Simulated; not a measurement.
This script for a convergence test of the k-point mesh of LiNO3, space group R-3m with the program, Python API holds a mistake.

Script `kconv.py`:
```python
# -*- coding: utf-8 -*-
"""k-point test for LiNO3."""

import dft as az
import matplotlib.pyplot as plt

xtal = (
    az.Lattice.of((2.0613, 1.1901, 3.3561), (-2.0613, 1.1901, 3.3561), (0.0, -2.3802, 3.3561))
    .atom("Li", (0.0, 0.0, 0.0))
    .atom("N", (0.5, 0.5, 0.5))
    .atom("O", (0.0, 0.0, 0.5))
    .atom("O", (0.5, 0.0, 0.0))
    .atom("O", (0.0, 0.0, 0.0))
)

job = (
    xtal.calculation()
    .pseudopotentials("paw")
    .functional("LDA")  # exchange and correlation
    .basis(450)
    .occupations("fermi_dirac", width=0.02)  # smearing steadies the SCF of a metal
    .scf(max_iterations=95)
)

rows = []
for value in [(2, 2, 2), (3, 3, 3), (4, 4, 4), (5, 5, 5), (7, 7, 7), (8, 8, 8)]:
    r = job.kpoints(mesh=value).run().report
    rows.append((value, r["free_energy_ev"] / len(r["lattice"]["sites"]), r["n_iterations"], r["n_kpoints"]))

print("        mesh   F/atom (eV)    iterations      k-points")
for row in rows:
    print(f"{str(row[0]):>12s}  {row[1]:12.5f}  {row[2]:12d}  {row[3]:12d}")

# the last row is the reference
for row in rows[:-1]:
    shift = 1000 * (row[1] - rows[-1][1])
    print(f"{row[0]}: {shift:+.2f} meV/atom" + ("  (within 2 meV)" if abs(shift) < 2 else ""))
plt.figure(figsize=(4.5, 3))
plt.plot([str(row[0]) for row in rows], [1000 * (row[1] - rows[-1][1]) for row in rows], "o-")
plt.xlabel("mesh")
plt.ylabel("F - F(last) (meV/atom)")
plt.tight_layout()
plt.savefig("kconv.png", dpi=100)
```

```console
$ python kconv.py
Traceback (most recent call last):
  File "kconv.py", line 27, in <module>
    r = job.kpoints(mesh=value).run().report
        ~~~~~~~~~~~~~~~~~~~~~~~~~~~^^
  ...
dft.RefusalError: atoms 0 (Li) and 4 (O) coincide: fractional positions [0.0, 0.0, 0.0] and [0.0, 0.0, 0.0] are 0.00e0 Å apart, within the symmetry tolerance 1e-5 (fractional) on every axis — remove the duplicate or separate the sites (indices count the expanded atom list at the failing check: the typed cell's during the `space_group:` round-trip, otherwise the final one with `supercell:` and `defects:` applied)
```
(Library frames cut from the traceback.)

What is wrong, and how is it mended?

The fault: two atoms stand on one site, or all but. The correction:

`kconv.py`
```python
# -*- coding: utf-8 -*-
"""k-point test for LiNO3."""

import dft as az
import matplotlib.pyplot as plt

xtal = (
    az.Lattice.of((2.0613, 1.1901, 3.3561), (-2.0613, 1.1901, 3.3561), (0.0, -2.3802, 3.3561))
    .atom("Li", (0.0, 0.0, 0.0))
    .atom("N", (0.5, 0.5, 0.5))
    .atom("O", (0.0, 0.0, 0.5))
    .atom("O", (0.5, 0.0, 0.0))
    .atom("O", (0.0, 0.5, 0.0))
)

job = (
    xtal.calculation()
    .pseudopotentials("paw")
    .functional("LDA")  # exchange and correlation
    .basis(450)
    .occupations("fermi_dirac", width=0.02)  # smearing steadies the SCF of a metal
    .scf(max_iterations=95)
)

rows = []
for value in [(2, 2, 2), (3, 3, 3), (4, 4, 4), (5, 5, 5), (7, 7, 7), (8, 8, 8)]:
    r = job.kpoints(mesh=value).run().report
    rows.append((value, r["free_energy_ev"] / len(r["lattice"]["sites"]), r["n_iterations"], r["n_kpoints"]))

print("        mesh   F/atom (eV)    iterations      k-points")
for row in rows:
    print(f"{str(row[0]):>12s}  {row[1]:12.5f}  {row[2]:12d}  {row[3]:12d}")

# the last row is the reference
for row in rows[:-1]:
    shift = 1000 * (row[1] - rows[-1][1])
    print(f"{row[0]}: {shift:+.2f} meV/atom" + ("  (within 2 meV)" if abs(shift) < 2 else ""))
plt.figure(figsize=(4.5, 3))
plt.plot([str(row[0]) for row in rows], [1000 * (row[1] - rows[-1][1]) for row in rows], "o-")
plt.xlabel("mesh")
plt.ylabel("F - F(last) (meV/atom)")
plt.tight_layout()
plt.savefig("kconv.png", dpi=100)
```

The mended script runs so:

```console
$ python kconv.py
DeckWarning: 8 symmetry operations that the atoms keep within the bar at which the run's group was sought (crystal.symmetry.tolerance 1.0e-5, or twice it) were not taken beside the 4 unitary ones [...]
        mesh   F/atom (eV)    iterations      k-points
   (2, 2, 2)    -445.31662            14             6
   (3, 3, 3)    -445.42631            10            10
   (4, 4, 4)    -445.36623            11            24
   (5, 5, 5)    -445.42653            13            39
   (7, 7, 7)    -445.41574             9           100
   (8, 8, 8)    -445.42072             9           150
(2, 2, 2): +104.10 meV/atom
(3, 3, 3): -5.59 meV/atom
(4, 4, 4): +54.49 meV/atom
(5, 5, 5): -5.82 meV/atom
(7, 7, 7): +4.98 meV/atom
```
(Warnings from the package without file and line, shortened.)

Caveats:
- This cell is a computed structure, which may not be the phase found in nature.
- Shifts are counted from the finest mesh, which is itself no proven limit.
- Run time: 12 s on 1 thread of AMD EPYC 7R13 Processor (Zen 3) (shared host), peak memory 0.51 GiB.

(A comment or docstring line of the script was reworded after the run, the code is as it ran; lines on the test bed's own set-up are left out of the output.)
